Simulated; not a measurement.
## C: Li interstitial

Level of theory: DFT PBE+D3(BJ), scalar-relativistic, plane waves, PAW. Run with 420 eV cutoff, 3×3×3 k-mesh, Gaussian smearing of 0.01 eV, collinear spin.

Host crystal, relaxed:

```cif
data_structure
_symmetry_space_group_name_H-M 'P 1'
_symmetry_Int_Tables_number 1
_cell_length_a 2.4649
_cell_length_b 2.4649
_cell_length_c 3.6601
_cell_angle_alpha 109.614
_cell_angle_beta 109.614
_cell_angle_gamma 60.000
_cell_volume 17.75
loop_
_atom_site_label
_atom_site_type_symbol
_atom_site_fract_x
_atom_site_fract_y
_atom_site_fract_z
_atom_site_occupancy
C1 C 0.83337 0.83337 0.00011 1
C2 C 0.16663 0.16663 0.99989 1
```

Supercell of 36 atoms, rows in host cell vectors: -3 3 0; 0 3 0; -2 1 -2. Atoms relax at the host's cell from a start displaced at random by 0.06 Å near the defect, so other minima may exist. The cell is small, so energies carry finite-size errors of tenths of an eV. The host is a metal. Atoms are taken from and returned to the elements' standard states.

Starting moments were lost in some runs.

Defect: Li interstitial set at (0.333, 0.417, 0.562) of the host cell. Before relaxation its nearest neighbours are 1 C at 1.90 Å, 1 C at 1.96 Å, 1 C at 1.99 Å, 1 C at 2.02 Å, 1 C at 2.09 Å, 1 C at 2.11 Å, 1 C at 2.15 Å.

| charge | E_f at the valence band top (eV) | moment (μB) | largest move (Å) | atoms near the site |
| --- | --- | --- | --- | --- |
| 0 | 0.06 | 0.00 | 0.15 | 1 C at 2.00 Å, 6 C at 2.19 Å, 2 C at 2.40 Å, 1 C at 2.42 Å |

Cost: 2 runs of about 14 core-minutes in all, on Intel Xeon Platinum 8488C (Sapphire Rapids) (shared hosts).